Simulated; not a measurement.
The system is HfO2.

```
CELL_PARAMETERS angstrom
3.55802 0.00000 0.00000
0.00000 3.55802 0.00000
0.00000 0.00000 5.17186
ATOMIC_POSITIONS crystal
Hf 0.00000 0.00000 0.00000
Hf 0.50000 0.50000 0.50000
O 0.00000 0.50000 0.19721
O 0.50000 0.00000 0.30279
O 0.50000 0.00000 0.80279
O 0.00000 0.50000 0.69721
```

Measurements of this composition are mostly on another form, of space group No. 14.

Base run:

* Program: an electronic-structure code
* Functional: PBEsol
* Potentials or basis: all-electron LAPW, scalar-relativistic
* Cutoff: 442 eV
* Density cutoff: 1769 eV
* Basis error allowed: 0.001 eV/atom
* k mesh: 8 × 8 × 5
* Occupations: fermi-dirac, width 0.05 eV
* Spin: no spin polarisation

Its results: band gap on the k mesh 4.65 eV, indirect (least direct gap 4.71 eV); pressure 1.9 GPa; largest force 0.090 eV/Å.

Problem. After a change of settings the same cell gave: band gap on the k mesh 5.31 eV, indirect (least direct gap 5.38 eV); pressure 4.1 GPa; largest force 0.062 eV/Å. Which change was it?
A. functional from PBEsol to LDA; basis error allowed from 0.001 eV/atom to 0.002 eV/atom
B. functional from PBEsol to r2SCAN; basis error allowed from 0.001 eV/atom to 0.002 eV/atom
C. functional from PBEsol to PBE; basis error allowed from 0.001 eV/atom to 0.002 eV/atom
D. basis error allowed from 0.001 eV/atom to 0.002 eV/atom

Solution. B.

Caveats: spin-orbit coupling is left out, which moves the levels of the heavy elements; an odd mesh through Γ misses points on the zone boundary, where band edges often lie (some runs).

Not every run made on this cell is shown here.

Wall times with 6 atoms in the input: PBEsol band structure, 19 s; r2SCAN band structure, 20 s; LDA band structure, 20 s; PBE band structure, 21 s; PBEsol single point, 48 s. They ran on 4 threads of AMD EPYC 7R43 (Zen 3) or Intel Xeon 6975P-C (Granite Rapids). The times give a sense of scale, and aren't a controlled comparison. The hosts were shared with other jobs. The program was a development build.
